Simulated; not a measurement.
SrHfO3: field gradients at two levels of theory

Cell: a Materials Project structure (computed, not necessarily an observed phase), atoms as given.

Space group Cmcm (No. 63); a = 8.1114, b = 8.2005, c = 8.1593 Å.

```
site  Wyckoff  site symmetry       x       y       z
 Sr1       4c            m2m  0.5000  0.5095  0.7500
 Sr3       4c            m2m  0.5000  0.0066  0.7500
  Hf       8d             -1  0.2500  0.7500  0.0000
  O9       8g            ..m  0.7071  0.7466  0.7500
 O13       8f            m..  0.5000  0.2810  0.5419
 O17       8e            2..  0.2830  0.0000  0.0000
```

One atom of each set is listed; the run and its k-mesh use a cell of 20 atoms with edges of 5.77, 5.77, 8.16 Å.

First run. Computed with an electronic-structure code: DFT, PBE, plane waves and PAW, scalar-relativistic, 420 eV cutoff, Γ-centred 4×4×3 k-points, Fermi–Dirac smearing 0.02 eV.

| site | V_zz (10²¹ V/m²) | η |
| --- | --- | --- |
| Sr1 | -7.98 | 0.53 |
| Sr3 | -1.77 | 0.97 |
| Hf | -1.43 | 0.03 |
| O9 | 0.78 | 0.72 |
| O13 | 1.06 | 0.08 |
| O17 | -0.97 | 0.32 |

Second run. The same atoms and settings, except that the functional is r2SCAN and the cutoff is 500 eV.

Problem. What does the second run give?

Solution. 

```tsv
site	V_zz	η	change of V_zz
Sr1	-8.29	0.53	-0.31
Sr3	1.88	0.96	–
Hf	-1.53	0.10	-0.10
O9	0.77	0.65	-0.01
O13	1.07	0.17	+0.01
O17	-0.94	0.31	+0.03
```

The largest change of V_zz along a kept axis is on Sr1, from -7.98 to -8.29. In per cent, |V_zz| changes by +4 on Sr, +7 on Hf, -3 to 0 on O (all sites that start above 0.5, bar those whose gradient vanishes or changes sign or whose main axis turns by over 40°). On Sr3 the largest principal value lies along another axis in the second run, so the two V_zz can't be compared directly.

Without spin–orbit coupling the gradients at and beside Hf can be off by some per cent, at some sites by more.
For the first run: At this cell the PBE pressure is 6 GPa, so with PBE the cell would grow if it were relaxed. The entry's cell may itself be off.

Time and hardware: of two timed runs behind this (inputs of 20 atoms), the shorter needed 50 s of wall time and the longer 2 min, on one thread of Arm Neoverse V2. Launch command: `dft run input.yaml --threads 1 --pin off --max-ram 3072MiB --backend cpu --events-out ev --progress --plain --runs-dir out`. The hosts were shared, so the times are rough. The program was a development build.
